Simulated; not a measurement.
Cell and atoms are relaxed with the symmetry kept. Start:

```cif
data_structure
_symmetry_space_group_name_H-M 'I4/mcm'
_symmetry_Int_Tables_number 140
_cell_length_a 6.4770
_cell_length_b 6.4770
_cell_length_c 5.2410
_cell_angle_alpha 90.000
_cell_angle_beta 90.000
_cell_angle_gamma 90.000
_cell_volume 219.87
loop_
_atom_site_label
_atom_site_type_symbol
_atom_site_symmetry_multiplicity
_atom_site_Wyckoff_symbol
_atom_site_fract_x
_atom_site_fract_y
_atom_site_fract_z
_atom_site_occupancy
Zr1 Zr 8 h 0.16290 0.66290 0.00000 1
Ni1 Ni 4 a 0.00000 0.00000 0.25000 1
```

Theory: DFT PBE, scalar-relativistic, plane waves, PAW.

Cutoff 420 eV; k points 10×10×10 on the computed 6-atom cell (Γ-centred); Gaussian smearing, width 0.10 eV; no spin polarisation.

Q: What does it relax to?

A: The volume goes up by 0.13 Å³/atom to 18.45 Å³/atom, and the energy falls by 0.5 meV/atom. Final structure:
```cif
data_structure
_symmetry_space_group_name_H-M 'I4/mcm'
_symmetry_Int_Tables_number 140
_cell_length_a 6.5003
_cell_length_b 6.5003
_cell_length_c 5.2400
_cell_angle_alpha 90.000
_cell_angle_beta 90.000
_cell_angle_gamma 90.000
_cell_volume 221.41
loop_
_atom_site_label
_atom_site_type_symbol
_atom_site_symmetry_multiplicity
_atom_site_Wyckoff_symbol
_atom_site_fract_x
_atom_site_fract_y
_atom_site_fract_z
_atom_site_occupancy
Zr1 Zr 8 h 0.16331 0.66331 0.00000 1
Ni1 Ni 4 a 0.00000 0.00000 0.25000 1
```

Spin polarisation was left out, and a magnetic state may lie lower.

Run time: the PBE cell relaxation behind this (6 atoms in its input) took 1.9 min (wall time) on one thread (processor not recorded). Launch command: `dft run input.yaml --threads 1 --pin off --max-ram 2560MiB --backend cpu --events-out ev --progress --plain --runs-dir out`. The program was a development build.
